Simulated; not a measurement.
# NbH: one atom moved over a plane

Theory: DFT PBEsol, scalar-relativistic, plane waves, PAW. Settings: plane waves to 420 eV, k-mesh 20×20×20 (Γ-centred), Gaussian smearing 0.15 eV. No spin polarisation. Energies are free energies at this smearing, counted from the undisturbed cell; pressure is positive in compression.

The undisturbed cell (as given, not relaxed at this level; it stands at -7.5 GPa, and it needn't be the usual structure):

```xyz
2
Lattice="-1.6070 1.6070 1.9843 1.6070 -1.6070 1.9843 1.6070 1.6070 -1.9843" Properties=species:S:1:pos:R:3 pbc="T T T"
Nb    0.0000    0.0000    0.0000
H     0.0000    0.0000    1.9843
```

Atom 2 (H) is moved by p along (0.707, 0.707, 0.000) and q along (0.000, 0.000, 1.000) (Å), all else fixed. Points are written (p, q).

Energy above the undisturbed cell in eV/cell (a dash: not computed):

```
 p \ q  -0.450  -0.225  0.000  0.225  0.450
-0.450    0.80    0.26   0.13   0.26   0.80
-0.225       ?       ?   0.01      ?      ?
 0.000    1.13    0.24   0.00   0.24   1.13
 0.225       ?       ?   0.01      ?      ?
 0.450    0.80    0.26   0.13   0.26   0.80
```

(1) Fill in the withheld energies.

Results:

(1) (-0.225, -0.450): 1.01; (-0.225, -0.225): 0.21; (-0.225, 0.225): 0.21; (-0.225, 0.450): 1.01; (0.225, -0.450): 1.01; (0.225, -0.225): 0.21; (0.225, 0.225): 0.21; (0.225, 0.450): 1.01.

Time and hardware: 9 of the runs behind this (PBEsol single point; inputs of 2 atoms) took 2.3 to 11 s of wall time each (median 5.7 s), on one thread (processor not recorded). The program was a development build.
